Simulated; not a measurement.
Crystal: MoPt2.

```
CELL_PARAMETERS angstrom
-1.37400 1.95750 4.11900
1.37400 -1.95750 4.11900
1.37400 1.95750 -4.11900
ATOMIC_POSITIONS crystal
Pt 0.35300 0.35300 0.00000
Pt 0.64700 0.64700 0.00000
Mo 0.00000 0.00000 0.00000
```

A run of the program on this cell left the log below. Logs are shortened: lines on timing, memory, paths and dates and some standing lists are left out, and cuts for length are marked.

```text
Warning: RAYON_NUM_THREADS=2 ignored (pool sized by the plan → 2); use --threads N
zone centre: on kpoints.mp_grid the ground state, and the responses unless they are solved on pairs of k-points, stand on 171 of the mesh's 1000 k-points, reduced under 4 symmetry operations, with k and −k counted as one. Each operation leaves every solved displacement unchanged or reverses it
Engine: dft, x86_64-unknown-linux-gnu
Pseudopotentials: kind: paw
Pseudopotential: Pt, paw, valence charge 18, recommended cutoff 420 eV (normal), Pt.paw
Pseudopotential: Mo, paw, valence charge 14, recommended cutoff 420 eV (normal), Mo.paw
Functional definition: PBEsol
  exchange = pbesol_x
  correlation = pbesol_c
Crystal: 3 atoms, lattice volume = 44.314 Å³
Basis set: ecut = 420 eV, 851 PW (Γ), exchange–correlation on 64×64×64 points (8 copies of the dense FFT grid, shifted against one another)
Bands: 30, of which v1, the nominal top of the filled ones, is band 25 counted from 1 (24 counted from 0)
Symmetry: 8 space group operations
k-points: 171 of 1000 (irreducible under 4 space group operations, time reversal used)
Non-local potential: Pt, projectors of the file, l = 0: 3, l = 1: 2, l = 2: 2, l = 3: 1
Non-local potential: Mo, projectors of the file, l = 0: 3, l = 1: 2, l = 2: 2, l = 3: 1
PAW form: soft (Blöchl's): semilocal exchange-correlation on the pseudo side does not see the compensation charge
PAW frozen core: Pt, regenerated for the run's functional, and the local potential with it (the file was generated under x = pbe(κ = 0.804, μ = 0.2195149727645171), c = pbe(β = 0.06672455060314922))
PAW frozen core: Mo, regenerated for the run's functional, and the local potential with it (the file was generated under x = pbe(κ = 0.804, μ = 0.2195149727645171), c = pbe(β = 0.06672455060314922))
PAW one-centre angular grid: Pt, 590 points (default); XC on 64 Gauss nodes
PAW one-centre angular grid: Mo, 590 points (default); XC on 64 Gauss nodes
Initial density: superposition of atomic densities (neutral atoms: chi_scale 0, normalization atom), corrected by the library's trained network
Initial wavefunctions: pseudopotential atomic-orbital guess
Functional: x = pbesol(κ = 0.804, μ = 0.12345679012345678), c = pbesol(β = 0.046)
SCF iter   1: F=—  HF=-29665.742488 eV  |F-HF|=—  |Δ(HF+E_count)|=         —  Δρ=8.15e-3  dr2=2.20e-2  ethr=1.77e-3  ⟨swp⟩=6.0  Hψ=19546  notcnv=0
[... 13 lines left out ...]
Free energy (F): -29665.738540 eV
Harris-Foulkes:  -29665.738540 eV  (|F-HF|=1.46e-11)
Internal energy: -29665.727043 eV  (E = F + TS)
E sigma→0 (E₀):  -29665.732791 eV
Entropy (-TS):   -0.011497 eV (-3.832 meV/atom)
Fermi energy:    23.631902 eV
--- Per-component energies (eV) ---
  E_band       = -293.756514
  E_kinetic    = 1723.149679
  E_local      = -3770.017511  (includes V_loc(G=0)·N_el)
  E_nonlocal   = 548.107695
  E_hartree    = 1385.486909
  E_xc         = -706.493286
  E_vxc        = -837.783111  (∫ρ·V_xc dr)
  E_paw        = -21776.616349  (= ΣΔE_a)
  E_vpaw       = -728.187487  (= ΣTr[D̂ρ^β])
  E_aug_tail   = 0.000396  (compensation charges beyond the density's cutoff)
  E_ewald      = -7070.127838
  E_core_change = 0.783262  (= ΣΔE_core)
  E_smearing   = -0.011497  (= −TS)
  E_closure    = -0.000000  (closes the sum)
  Σ components = -29665.738540   (vs F -29665.738540, Δ=0.00e0)
--- Band table (eV; the first three rows and the last of 171) ---
  k-point 0: bands = ["-75.4291", "-75.3832", "-37.7111", "-29.9663", "-29.6385", "-29.5942", "-29.3988", "-29.3893", "-29.3885", "-11.8713", "-11.8244", "-11.3146", "13.6599", "17.4132", "17.5814", "18.3958", "18.8104", "19.2099", "19.6657", "19.8247", "20.4522", "20.7027", "21.5982", "21.9130", "22.0835", "22.8238", "24.6501", "25.9751", "28.7417", "29.7861"]
  k-point 1: bands = ["-75.4274", "-75.3825", "-37.7014", "-29.9620", "-29.6327", "-29.5945", "-29.4272", "-29.4175", "-29.3846", "-11.8663", "-11.8127", "-11.4058", "14.0680", "17.6491", "17.8427", "18.2825", "18.7477", "18.8022", "19.5675", "19.7411", "20.2198", "20.8414", "21.2253", "21.8307", "22.9610", "22.9784", "24.6003", "25.8679", "29.2948", "30.0005"]
  k-point 2: bands = ["-75.4230", "-75.3806", "-37.6754", "-29.9491", "-29.6174", "-29.5991", "-29.5006", "-29.4794", "-29.3859", "-11.8501", "-11.7839", "-11.6381", "15.0890", "17.5662", "18.2156", "18.3628", "18.5186", "18.7106", "19.4836", "19.5624", "20.2124", "20.6113", "21.8010", "21.8225", "23.1647", "23.3273", "24.7490", "25.3004", "29.4524", "30.5615"]
  k-point 170: bands = ["-75.4197", "-75.3927", "-37.7127", "-29.8931", "-29.6983", "-29.5339", "-29.4614", "-29.4388", "-29.3483", "-11.8686", "-11.8340", "-11.3136", "15.8022", "16.2129", "16.4924", "16.9897", "17.8854", "19.3635", "20.0997", "20.4229", "20.6584", "20.9208", "21.8598", "22.3970", "22.9284", "24.8118", "24.8228", "25.3227", "25.7279", "26.2870"]
--- Phonons (Γ-DFPT): 6 representative perturbations + reference, on 171 of 1000 k-points (Σ response iterations 18) ---
  k mesh reduced under 4 symmetry operations, with k and −k counted as one. Each operation leaves every solved displacement unchanged or reverses it
  ASR residual: 6.578e-4 → 0.000e0 eV/Å²; symmetrization residual: 1.610e-5 eV/Å²
  ASR residual per site (eV/Å²): 4.39e-4 4.39e-4 6.58e-4
  Γ frequencies (cm⁻¹): 0.00 0.00 0.00 73.42 131.10 174.86 179.12 233.89 270.06
  non-analytic LO–TO correction: not included (Born effective charges unavailable; polar crystals: no LO–TO splitting at Γ)
```

Q: What input gives this log?

A: Phonons with PBEsol, no spin polarisation. The files as run (others can give the same):

input.yaml
```yaml
crystal:
  lattice:
    - [-1.374, 1.9575, 4.119]
    - [1.374, -1.9575, 4.119]
    - [1.374, 1.9575, -4.119]
  atoms:
    - { symbol: Pt, position: [0.353, 0.353, 0.0] }
    - { symbol: Pt, position: [0.647, 0.647, 0.0] }
    - { symbol: Mo, position: [0.0, 0.0, 0.0] }
hamiltonian:
  xc: pbesol
  pseudopotentials: { kind: paw }
kpoints:
  mp_grid: { grid: [10, 10, 10] }
scf:
  occupations: { method: fermi_dirac, width: 0.05 }
phonons:
  method: dfpt
```

Potentials or basis: built-in PAW.
The run is started by
```console
$ dft run input.yaml --threads 2 --pin off --max-ram 5632MiB --backend cpu --events-out ev --progress --plain --runs-dir out
```

Caveat: the PAW data sets come from PBE, with cores solved anew for the run's functional, which leaves a small shift of forces and pressure.

A run of the PBEsol phonon calculation behind this took 75 s (wall time) on 2 threads of Intel Xeon Platinum 8375C (Ice Lake), with a peak memory of 0.96 GiB. The host was shared with other jobs. The program was a development build.
